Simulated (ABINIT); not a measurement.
# GeSe2 (I-42d) in ABINIT: a series of runs

Aim: see how the results for GeSe2 move with the level of theory and the settings. Levels: LDA, PBEsol. Tasks: band structure.

Everything below comes from runs of ABINIT 10.8.3 (patched build). Logs are shortened: lines on timing, memory, paths and dates and some standing lists are left out, and cuts for length are marked. The log counts tension as positive stress, the text compression.

## 1. The crystal as given

Symmetry: I-42d, No. 122, tetragonal system. The conventional cell has a = 5.937 Å, b = 5.937 Å, c = 9.571 Å, α = 90.00°, β = 90.00°, γ = 90.00°. Se (site symmetry 2) is surrounded by 2 Ge at 2.37 Å. Ge (site symmetry -4) is surrounded by 4 Se at 2.37 Å.

The cell comes from a database or a generator and needn't be the stable form of this composition.

## 2. Band structure, LDA

run.abi reads:

```
ndtset 2

pp_dirpath "./"
pseudos "Se.LDA_PW-JTH.xml, Ge.LDA_PW-JTH.xml"

acell 3*1.0 Angstrom
rprim
    -2.9683150457     2.9683150457     4.7856540259
     2.9683150457    -2.9683150457     4.7856540259
     2.9683150457     2.9683150457    -4.7856540259
ntypat 2
znucl 34 32
natom 6
typat 1 1 1 1 2 2
xred
     0.1129567800     0.1250000000     0.4879567800
     0.8750000000     0.3629567800     0.9879567800
     0.3750000000     0.8870432200     0.0120432200
     0.6370432200     0.6250000000     0.5120432200
     0.0000000000     0.0000000000     0.0000000000
     0.7500000000     0.2500000000     0.5000000000

ecut 22.0
pawecutdg 44.0

ixc 7

occopt 3
tsmear 0.00183747

nstep 100

iomode 3
prtwf 0
prteig 0
prtebands 0
prtden1 1

kptopt1 1
ngkpt1 6 6 6
nshiftk1 1
shiftk1 0.0 0.0 0.0
nband1 32
tolvrs1 1.0e-9

iscf2 -2
getden2 1
nband2 38
nbdbuf2 4
tolwfr2 1.0e-11
kptopt2 -10
ndivsm2 8
prteig2 1
prtvol2 -3
kptbounds2
     0.0000000000     0.0000000000     0.0000000000
     0.5000000000    -0.5000000000     0.0000000000
     0.5000000000    -0.5000000000     0.1923567338
     0.3461783669    -0.3461783669     0.3461783669
     0.0000000000     0.0000000000     0.0000000000
     0.5000000000     0.5000000000    -0.5000000000
     0.6538216331     0.3461783669    -0.3461783669
     0.5000000000     0.0000000000     0.0000000000
     0.7500000000    -0.2500000000    -0.2500000000
     0.8076432662     0.1923567338    -0.5000000000
     0.5000000000     0.5000000000    -0.5000000000
```

Potentials or basis: JTH PAW LDA v2.0.

Command:

```sh
$ abinit run.abi > log 2>&1
```

run.abo:

```text
.Version 10.8.3 of ABINIT
 DATASET    1 : space group I-4 2 d (#122); Bravais tI (body-center tetrag.)
================================================================================
 Values of the parameters that define the memory need for DATASET  1.
     intxc =       0    ionmov =       0      iscf =      17    lmnmax =      18
     lnmax =       6     mgfft =      54  mpssoang =       3    mqgrid =    3001
     natom =       6  nloc_mem =       2    nspden =       1   nspinor =       1
    nsppol =       1      nsym =       8    n1xccc =       1    ntypat =       2
    occopt =       3   xclevel =       1
       mpw =        5626          nfft =      157464          nkpt =          30
 PAW method is used; the additional fine FFT grid is defined by:
   mgfftf=        72    nfftf =    373248
================================================================================
================================================================================

 DATASET    2 : space group I-4 2 d (#122); Bravais tI (body-center tetrag.)
================================================================================
 Values of the parameters that define the memory need for DATASET  2.
     intxc =       0    ionmov =       0      iscf =      -2    lmnmax =      18
     lnmax =       6     mgfft =      54  mpssoang =       3    mqgrid =    3001
     natom =       6  nloc_mem =       2    nspden =       1   nspinor =       1
    nsppol =       1      nsym =       8    n1xccc =       1    ntypat =       2
    occopt =       3   xclevel =       1
       mpw =        5664          nfft =      157464          nkpt =         137
 PAW method is used; the additional fine FFT grid is defined by:
   mgfftf=        72    nfftf =    373248
================================================================================
================================================================================

--------------------------------------------------------------------------------
------------- Echo of variables that govern the present computation ------------
--------------------------------------------------------------------------------
 -outvars: echo values of preprocessed input variables --------
            acell      1.8897261259E+00  1.8897261259E+00  1.8897261259E+00 Bohr
              amu      7.89600000E+01  7.26100000E+01
             ecut      2.20000000E+01 Hartree
           getden1          0
           getden2          1
             iscf1         17
             iscf2         -2
              ixc           7
           jdtset        1    2
           kptopt1          1
           kptopt2        -10
         kptrlatt        6    0    0      0    6    0      0    0    6
          kptrlen1     6.73116299E+01
          kptrlen2     3.00000000E+01
            natom           6
            nband1         32
            nband2         38
           nbdbuf1          0
           nbdbuf2          4
           ndtset           2
           ndivsm1          0
           ndivsm2          8
            ngfft          54      54      54
          ngfftdg          72      72      72
             nkpt1         30
             nkpt2        137
            nstep         100
             nsym           8
           ntypat           2
           occopt           3
        pawecutdg      4.40000000E+01 Hartree
        prtebands           0
           prteig1          0
           prteig2          1
           prtvol1          0
           prtvol2         -3
            prtwf           0
            rprim     -2.9683150457E+00  2.9683150457E+00  4.7856540259E+00
                       2.9683150457E+00 -2.9683150457E+00  4.7856540259E+00
                       2.9683150457E+00  2.9683150457E+00 -4.7856540259E+00
           shiftk1     0.00000000E+00  0.00000000E+00  0.00000000E+00
           shiftk2     5.00000000E-01  5.00000000E-01  5.00000000E-01
          spgroup         122
           tolvrs1     1.00000000E-09
           tolvrs2     0.00000000E+00
           tolwfr1     0.00000000E+00
           tolwfr2     1.00000000E-11
           tsmear      1.83747000E-03 Hartree
            typat      1  1  1  1  2  2
           useylm           1
           xangst      1.4841575228E+00  1.4126613806E+00 -1.1964135065E+00
[... 2078 lines left out ...]
  4.4383E-03  4.4383E-03  7.6664E-02  7.6664E-02  1.2500E-01  1.2500E-01
  1.8666E-01  1.8666E-01  2.6180E-01  2.6180E-01  2.6693E-01  2.6693E-01
  3.3086E-01  3.3086E-01

--- !ResultsGS
iteration_state: {dtset: 2, }
comment   : Summary of ground state results
lattice_vectors:
- [ -5.6093025,   5.6093025,   9.0435754, ]
- [  5.6093025,  -5.6093025,   9.0435754, ]
- [  5.6093025,   5.6093025,  -9.0435754, ]
lattice_lengths: [  12.02975,   12.02975,   12.02975, ]
lattice_angles: [124.413, 124.413,  82.513, ] # degrees, (23, 13, 12)
lattice_volume:   1.1381982E+03
convergence: {deltae:  0.000E+00, res2:  0.000E+00, residm:  9.997E-12, diffor:  0.000E+00, }
etotal    :  -2.30376864E+02
entropy   :   0.00000000E+00
fermie    :   4.90263137E-02
cartesian_stress_tensor: null
pressure_GPa: null
xred      :
- [  1.1296E-01,   1.2500E-01,   4.8796E-01, Se]
- [  8.7500E-01,   3.6296E-01,   9.8796E-01, Se]
- [  3.7500E-01,   8.8704E-01,   1.2043E-02, Se]
- [  6.3704E-01,   6.2500E-01,   5.1204E-01, Se]
- [  0.0000E+00,   0.0000E+00,   0.0000E+00, Ge]
- [  7.5000E-01,   2.5000E-01,   5.0000E-01, Ge]
cartesian_forces: null
force_length_stats: {min: null, max: null, mean: null, }
...

 Integrated electronic density in atomic spheres:
 ------------------------------------------------
 Atom  Sphere_radius  Integrated_density
    1        2.21132          3.93641426
    2        2.21132          3.93641426
    3        2.21132          3.93641426
    4        2.21132          3.93641426
    5        2.30477         12.36260321
    6        2.30477         12.36260321

================================================================================

 ----iterations are completed or convergence reached----

 Mean square residual over all n,k,spin=   51.685E-13; max=  99.969E-13
 reduced coordinates (array xred) for    6 atoms
       0.112956780000      0.125000000000      0.487956780000
       0.875000000000      0.362956780000      0.987956780000
       0.375000000000      0.887043220000      0.012043220000
       0.637043220000      0.625000000000      0.512043220000
       0.000000000000      0.000000000000      0.000000000000
       0.750000000000      0.250000000000      0.500000000000

 cartesian coordinates (angstrom) at end:
    1      1.48415752285000     1.41266138060065    -1.19641350647500
    2      1.41266138060065     4.45247256855000     1.19641350647500
    3      1.55565366509935    -1.48415752285000     5.98206753237500
    4      1.48415752285000     1.55565366509935     3.58924051942500
    5      0.00000000000000     0.00000000000000     0.00000000000000
    6      0.00000000000000     2.96831504570000     2.39282701295000
 length scales=  1.889726125908  1.889726125908  1.889726125908 bohr
              =  1.000000000000  1.000000000000  1.000000000000 angstroms
 Eigenvalues (hartree) for nkpt= 137  k points:
 kpt#   1, nband= 38, wtk=  1.00000, kpt=  0.0000  0.0000  0.0000 (reduced coord)
  -0.88999   -0.88955   -0.88955   -0.88954   -0.88907   -0.88907   -0.88830   -0.88826
  -0.88811   -0.88811   -0.50070   -0.43003   -0.43003   -0.41608   -0.31403   -0.19858
  -0.14500   -0.14500   -0.11438   -0.10108   -0.04689   -0.04689   -0.04632    0.00750
   0.00750    0.02121    0.07975    0.10645    0.11283    0.18198    0.18198    0.20053
   0.25987    0.26826    0.26826    0.30451    0.33199    0.34559
 kpt#   2, nband= 38, wtk=  1.00000, kpt=  0.0238 -0.0238  0.0000 (reduced coord)
  -0.88999   -0.88956   -0.88955   -0.88954   -0.88907   -0.88907   -0.88830   -0.88825
  -0.88811   -0.88811   -0.50061   -0.43017   -0.43006   -0.41612   -0.31386   -0.19886
  -0.14494   -0.14473   -0.11420   -0.10112   -0.04694   -0.04675   -0.04612    0.00666
   0.00742    0.02098    0.08051    0.10671    0.11318    0.18153    0.18203    0.20088
   0.25849    0.26763    0.27014    0.30410    0.33167    0.34463
 kpt#   3, nband= 38, wtk=  1.00000, kpt=  0.0476 -0.0476  0.0000 (reduced coord)
  -0.88999   -0.88958   -0.88955   -0.88952   -0.88907   -0.88907   -0.88830   -0.88826
  -0.88811   -0.88811   -0.50034   -0.43060   -0.43015   -0.41625   -0.31336   -0.19971
  -0.14477   -0.14395   -0.11364   -0.10126   -0.04706   -0.04635   -0.04556    0.00430
   0.00719    0.02029    0.08265    0.10736    0.11430    0.18033    0.18216    0.20175
[... 791 lines left out ...]
   0.00444    0.00444    0.07749    0.07749    0.12627    0.12627    0.18643    0.18643
   0.26066    0.26066    0.26790    0.26790    0.32710    0.32710
 kpt# 136, nband= 38, wtk=  1.00000, kpt=  0.5237  0.4763 -0.5000 (reduced coord)
  -0.88977   -0.88977   -0.88961   -0.88961   -0.88901   -0.88901   -0.88825   -0.88825
  -0.88814   -0.88814   -0.46798   -0.46798   -0.43229   -0.43229   -0.25788   -0.25788
  -0.11655   -0.11655   -0.06401   -0.06401   -0.05792   -0.05792   -0.04991   -0.04991
   0.00444    0.00444    0.07687    0.07687    0.12532    0.12532    0.18661    0.18661
   0.26152    0.26152    0.26716    0.26716    0.32985    0.32985
 kpt# 137, nband= 38, wtk=  1.00000, kpt=  0.5000  0.5000 -0.5000 (reduced coord)
  -0.88977   -0.88977   -0.88961   -0.88961   -0.88900   -0.88900   -0.88825   -0.88825
  -0.88814   -0.88814   -0.46799   -0.46799   -0.43228   -0.43228   -0.25791   -0.25791
  -0.11642   -0.11642   -0.06320   -0.06320   -0.05755   -0.05755   -0.05114   -0.05114
   0.00444    0.00444    0.07666    0.07666    0.12500    0.12500    0.18666    0.18666
   0.26180    0.26180    0.26693    0.26693    0.33086    0.33086

== END DATASET(S) ==============================================================
================================================================================

 -outvars: echo values of variables after computation  --------
            acell      1.8897261259E+00  1.8897261259E+00  1.8897261259E+00 Bohr
           etotal1    -2.3037686356E+02
            fcart1    -2.8375434197E-21  3.8233237128E-05  6.5104031136E-23
                       3.8233237128E-05  1.9239893692E-21  5.9989210239E-22
                      -3.8233237128E-05  4.9209127210E-22 -3.5203470739E-23
                       9.0741420917E-23 -3.8233237128E-05 -1.1944812940E-21
                      -1.3734009991E-21 -1.6172956305E-30  2.8234431591E-22
                      -1.3734010016E-21 -3.5158600663E-31  2.8234431530E-22
            rprim     -2.9683150457E+00  2.9683150457E+00  4.7856540259E+00
                       2.9683150457E+00 -2.9683150457E+00  4.7856540259E+00
                       2.9683150457E+00  2.9683150457E+00 -4.7856540259E+00
           strten1     6.1506930570E-05  6.1506930570E-05  6.6634666474E-05
                       0.0000000000E+00  0.0000000000E+00  0.0000000000E+00
           xangst      1.4841575228E+00  1.4126613806E+00 -1.1964135065E+00
                       1.4126613806E+00  4.4524725685E+00  1.1964135065E+00
                       1.5556536651E+00 -1.4841575228E+00  5.9820675324E+00
                       1.4841575228E+00  1.5556536651E+00  3.5892405194E+00
                       0.0000000000E+00  0.0000000000E+00  0.0000000000E+00
                       0.0000000000E+00  2.9683150457E+00  2.3928270130E+00
             xred      1.1295678000E-01  1.2500000000E-01  4.8795678000E-01
                       8.7500000000E-01  3.6295678000E-01  9.8795678000E-01
                       3.7500000000E-01  8.8704322000E-01  1.2043220000E-02
                       6.3704322000E-01  6.2500000000E-01  5.1204322000E-01
                       0.0000000000E+00  0.0000000000E+00  0.0000000000E+00
                       7.5000000000E-01  2.5000000000E-01  5.0000000000E-01
 Calculation completed.
```

Wall time 22 min (1 thread of Arm Neoverse V1, shared host); peak memory 0.62 GiB.

Results:

| Item | Value |
| --- | --- |
| Free energy | -6268.8738 eV |
| Pressure | -1.9 GPa |
| Band gap on the k mesh | 1.51 eV, indirect (least direct gap 1.59 eV) |
| Band gap along the path | 1.50 eV, indirect (least direct gap 1.59 eV) |

Stress tensor (GPa, compression positive):
```
-1.81  0.00  0.00
 0.00 -1.81  0.00
 0.00  0.00 -1.96
```

Levels at the corners of the path, in eV from the valence-band top:
```
point  band 24  band 25  band 26  band 27  band 28  band 29
    Γ    -0.37    -0.37     0.00     1.59     2.32     2.49
    X    -0.91    -0.29    -0.29     1.80     1.80     3.67
    Y    -1.08    -0.39    -0.39     1.94     1.94     3.76
    S    -0.91    -0.79    -0.16     1.75     2.04     2.94
    Γ    -0.37    -0.37     0.00     1.59     2.32     2.49
    Z    -1.97    -0.46    -0.46     1.51     1.51     2.82
   S1    -0.91    -0.79    -0.16     1.75     2.04     2.94
    N    -1.01    -0.62    -0.34     2.16     2.35     3.77
    P    -0.66    -0.66    -0.66     2.00     2.00     3.55
   Y1    -1.08    -0.39    -0.39     1.94     1.94     3.76
    Z    -1.97    -0.46    -0.46     1.51     1.51     2.82
```

Caveat: the atomic spheres overlap.

## 3. Band structure, PBEsol

Changes to run.abi since step 2:

```diff
@@ -3,3 +3,3 @@
 pp_dirpath "./"
-pseudos "Se.LDA_PW-JTH.xml, Ge.LDA_PW-JTH.xml"
+pseudos "Se.GGA_PBE-JTH.xml, Ge.GGA_PBE-JTH.xml"
 
@@ -24,4 +24,5 @@
 pawecutdg 44.0
+pawxcdev 0
 
-ixc 7
+ixc -116133
```

Potentials or basis: JTH PAW PBE v2.0.

Command:

```sh
$ abinit run.abi > log 2>&1
```

Wall time 23 min (1 thread of Arm Neoverse V1, shared host); peak memory 0.66 GiB.

It converged, with:

* Free energy: -6244.7518 eV
* Pressure: -0.3 GPa
* Largest force: 0.138 eV/Å
* Band gap on the k mesh: 1.59 eV, indirect (least direct gap 1.72 eV)
* Band gap along the path: 1.58 eV, indirect (least direct gap 1.72 eV)

Forces in eV/Å, atoms in the order of the input:
```
Se   0.000  0.138  0.000
Se   0.138  0.000  0.000
Se  -0.138  0.000  0.000
Se   0.000 -0.138  0.000
Ge   0.000  0.000  0.000
Ge   0.000  0.000  0.000
```

Stress tensor (GPa, compression positive):
```
-0.18  0.00  0.00
 0.00 -0.18  0.00
 0.00  0.00 -0.60
```

Levels at the corners of the path, in eV from the valence-band top:
```csv
point,band 24,band 25,band 26,band 27,band 28,band 29
Γ,-0.37,-0.37,0.00,1.72,2.41,2.55
X,-0.90,-0.29,-0.29,1.89,1.89,3.73
Y,-1.07,-0.39,-0.39,2.02,2.02,3.81
S,-0.90,-0.78,-0.16,1.83,2.12,3.00
Γ,-0.37,-0.37,0.00,1.72,2.41,2.55
Z,-1.95,-0.45,-0.45,1.59,1.59,2.88
S1,-0.90,-0.78,-0.16,1.83,2.12,3.00
N,-1.00,-0.61,-0.34,2.24,2.44,3.81
P,-0.66,-0.65,-0.65,2.08,2.08,3.61
Y1,-1.07,-0.39,-0.39,2.02,2.02,3.81
Z,-1.95,-0.45,-0.45,1.59,1.59,2.88
```

Caveat: the PAW data sets were made with another functional, which shifts forces and pressure a little; the atomic spheres overlap.
